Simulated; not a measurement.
AsH3 on a (100) slab of Si$_{3}$N$_{4}$ (P6_3/m (No. 176)), 10 planes, outer planes Si (top) and Si (bottom), its top face closed with OH (H on the anions), its bottom face closed with OH (H on the anions), 1 a cell of 44.4 Å², relaxed and still whole (its atoms last):

```yaml
crystal:
  lattice:
    - [5.82274, 0.00000, 0.00000]
    - [0.00000, 7.61868, 0.00000]
    - [0.00000, 0.00000, 30.18390]
  atoms:
    - { symbol: Si, position: [0.12554, 0.47095, 0.34178] }
    - { symbol: Si, position: [0.62554, 0.47095, 0.34178] }
    - { symbol: N, position: [0.37555, 0.00000, 0.35771] }
    - { symbol: N, position: [0.87555, 0.00000, 0.35771] }
    - { symbol: N, position: [0.37554, 0.36491, 0.35846] }
    - { symbol: N, position: [0.87554, 0.36491, 0.35846] }
    - { symbol: N, position: [0.12554, 0.67991, 0.36499] }
    - { symbol: N, position: [0.62554, 0.67991, 0.36499] }
    - { symbol: Si, position: [0.37554, 0.79014, 0.37983] }
    - { symbol: Si, position: [0.87554, 0.79014, 0.37983] }
    - { symbol: Si, position: [0.37554, 0.18080, 0.39253] }
    - { symbol: Si, position: [0.87554, 0.18080, 0.39253] }
    - { symbol: N, position: [0.12554, 0.18500, 0.42405] }
    - { symbol: N, position: [0.62554, 0.18500, 0.42405] }
    - { symbol: N, position: [0.37095, 0.81011, 0.43729] }
    - { symbol: N, position: [0.87089, 0.80857, 0.43722] }
    - { symbol: Si, position: [0.12141, 0.81813, 0.46888] }
    - { symbol: Si, position: [0.62166, 0.81791, 0.46887] }
    - { symbol: Si, position: [0.12452, 0.21183, 0.48147] }
    - { symbol: Si, position: [0.62482, 0.21189, 0.48145] }
    - { symbol: N, position: [0.37463, 0.32219, 0.49702] }
    - { symbol: N, position: [0.87452, 0.32215, 0.49720] }
    - { symbol: N, position: [0.12217, 0.63709, 0.50435] }
    - { symbol: N, position: [0.62225, 0.63728, 0.50450] }
    - { symbol: N, position: [0.12421, 0.00177, 0.50189] }
    - { symbol: N, position: [0.62675, 0.00176, 0.50172] }
    - { symbol: Si, position: [0.37257, 0.53140, 0.51977] }
    - { symbol: Si, position: [0.87275, 0.53148, 0.51985] }
    - { symbol: O, position: [0.11153, 0.48296, 0.28686] }
    - { symbol: O, position: [0.61158, 0.48297, 0.28686] }
    - { symbol: H, position: [0.26173, 0.49424, 0.27269] }
    - { symbol: H, position: [0.76181, 0.49422, 0.27269] }
    - { symbol: H, position: [0.48167, 0.01496, 0.33115] }
    - { symbol: H, position: [0.98193, 0.01493, 0.33119] }
    - { symbol: H, position: [0.07324, 0.98385, 0.53381] }
    - { symbol: H, position: [0.60067, 0.98317, 0.53466] }
    - { symbol: O, position: [0.38401, 0.51762, 0.57489] }
    - { symbol: O, position: [0.88601, 0.51763, 0.57494] }
    - { symbol: H, position: [0.23203, 0.50763, 0.58845] }
    - { symbol: H, position: [0.73586, 0.50482, 0.58901] }
    - { symbol: As, position: [0.30268, 0.00395, 0.61349] }
    - { symbol: H, position: [0.41816, 0.16713, 0.59396] }
    - { symbol: H, position: [0.40693, 0.04040, 0.65922] }
    - { symbol: H, position: [0.50578, 0.88657, 0.60075] }
```

Level of theory: DFT PBE+D3(BJ), scalar-relativistic, plane waves, PAW. Settings: cutoff 420 eV, Γ-centred mesh 3×2×1 on the computed 44-atom cell, Gaussian smearing of 0.05 eV; no spin polarisation. A dipole correction removes the field between periodic images along c.

It binds with 0.33 eV a molecule against the clean slab and the free molecule (no zero-point or thermal terms); its shortest contact is H–H 2.20 Å. Take first-order desorption with no barrier to adsorption, no reaction on the face and an assumed prefactor of 10^13 s⁻¹.

(1) How long does a molecule stay at 473 K?

(2) Where does its peak lie in a desorption experiment heated at 2 K/s?

(3) Is this physisorption or chemisorption?

Answers

(1) τ = ν⁻¹·exp(E/k_BT) with k_BT = 0.0408 eV: E/k_BT = 8.1, so τ ≈ 3×10^-10 s. At about one hit a site a second (10⁻⁶ mbar) the coverage is near τ × 1 s⁻¹, so a layer needs more than atmospheric pressure.

(2) The peak obeys E/(k_B·T_p²) = (ν/β)·exp(−E/k_BT_p). Solving gives T_p ≈ 125 K (E/k_BT_p = 30.6). An error of 0.1 eV in E moves it by about 38 K, and larger molecules have larger prefactors, which lowers it.

(3) The tightest contact, As–H 2.76 Å, is 1.84 times the sum of covalent radii, and deformation and lateral interaction add up to -0.01 eV; about 0.01 e cross the plane between them. This is physisorption.

Wall time of the runs, where recorded: PBE+D3(BJ) cell relaxation (14 atoms), 19 s; PBE+D3(BJ) single point (3 runs, 4 to 44 atoms), 7.5 to 56 s each; PBE+D3(BJ) relaxation (3 runs, 40 to 44 atoms), 11 to 24 min each. They ran on 4 threads of various Intel Xeon processors. Launch command: `dft run input.yaml --threads 4 --pin off --max-ram 10240MiB --backend cpu --events-out ev --progress --plain --runs-dir out`. Each time covers all that its run computed. The hosts were shared with other jobs. The program was a development build.
